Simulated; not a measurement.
ZnSe: Y on a Zn site

Computed with a plane-wave PAW code (scalar-relativistic, PAW set soft_2): PBE, collinear spin where a state has unpaired electrons to hold, 420 eV cutoff, k-mesh 2×2×2 shifted by half a step.

The relaxed host crystal (Kohn–Sham gap 1.15 eV over the whole zone):

```cif
data_structure
_symmetry_space_group_name_H-M 'P 1'
_symmetry_Int_Tables_number 1
_cell_length_a 4.0530
_cell_length_b 4.0530
_cell_length_c 4.0530
_cell_angle_alpha 60.000
_cell_angle_beta 60.000
_cell_angle_gamma 60.000
_cell_volume 47.08
loop_
_atom_site_label
_atom_site_type_symbol
_atom_site_fract_x
_atom_site_fract_y
_atom_site_fract_z
_atom_site_occupancy
Zn1 Zn 0.00000 0.00000 0.00000 1
Se1 Se 0.75000 0.75000 0.75000 1
```

Supercell of 32 atoms, rows of the matrix [[-1,3,-1],[3,-1,-1],[-1,-1,-1]] times the cell vectors; Y on a Zn site at (0.000, 0.000, 0.000) in fractions of the cell above. Atoms are relaxed at the host's cell; charged cells sit in a uniform background.

The defect was relaxed in the charges +1, 0. Distances from the Y atom (Å), by shell of the perfect crystal:

| shell | perfect crystal | state A | state B |
| --- | --- | --- | --- |
| 4 Se | 2.48 | 2.71 | 2.70 |

| state | moment of the cell (μB) | moment on Y (μB) | gap of the cell on the mesh (eV) | carriers |
| --- | --- | --- | --- | --- |
| A | 0.00 | 0.00 | 2.98 | none in the bands |
| B | 0.00 | 0.00 | 0.00 | in a band of the host or near its edge |

On this mesh the host's own supercell has a gap of 2.97 eV.

Problem. Which state has which charge?

Solution. A has charge +1; B has charge 0.

At charge 0 a carrier lies in a band of the host or at its edge (levels aligned by the semicore states), so it isn't shown to be bound to the defect (semilocal functionals spread carriers too far and can miss a bound one), and no level is taken from that state.

Problem. Where are the charge-transition levels, and which charge is stable?

Solution. No transition between neighbouring charges can be given. At the conduction band bottom the charges +1 and 0 tie once band filling is counted. Lowest charge for a Fermi level at the valence band top: +1, at mid gap: +1 (among the charges +1, 0). With the Fermi level at the valence band top the state +1 costs -2.38 eV, and -1.80 eV with the Fermi level at mid gap, which lies 0.58 eV above the valence band top; atoms are taken from and to the elements' standard states, where compounds of them would form first, so a negative cost isn't reached.

No formation energy is given for the neutral state, since the neutral cell holds a carrier in a band.

Caveats: at charge 0: net starting moment lost, the odd electron ends without a moment, so a state with one unpaired electron may lie lower; semilocal functionals make gaps too small, which shifts levels too; small supercell, so energies and levels can be off by tenths of an eV; the atoms kept the symmetry of the start, so a distorted state could lie lower; the program doubts the potential alignment, as is usual in cells this small.

Time and hardware: 6 of the runs behind this took 1 s to 3 min of wall time each (median 8.1 s), on 8 threads of Arm Neoverse V2. For example: PBE cell relaxation (2 atoms), 1.8 s; PBE phonon run, 7.5 s; PBE single point (32 atoms), 8.6 s; PBE relaxation (2 runs, 32 atoms), 40 s to 3 min each. Launch command: `dft run input.yaml --threads 8 --pin off --max-ram 16384MiB --backend cpu --events-out ev --progress --plain --runs-dir out`. Each time covers all that its run computed. The machines were shared with other jobs. The program was a development build.
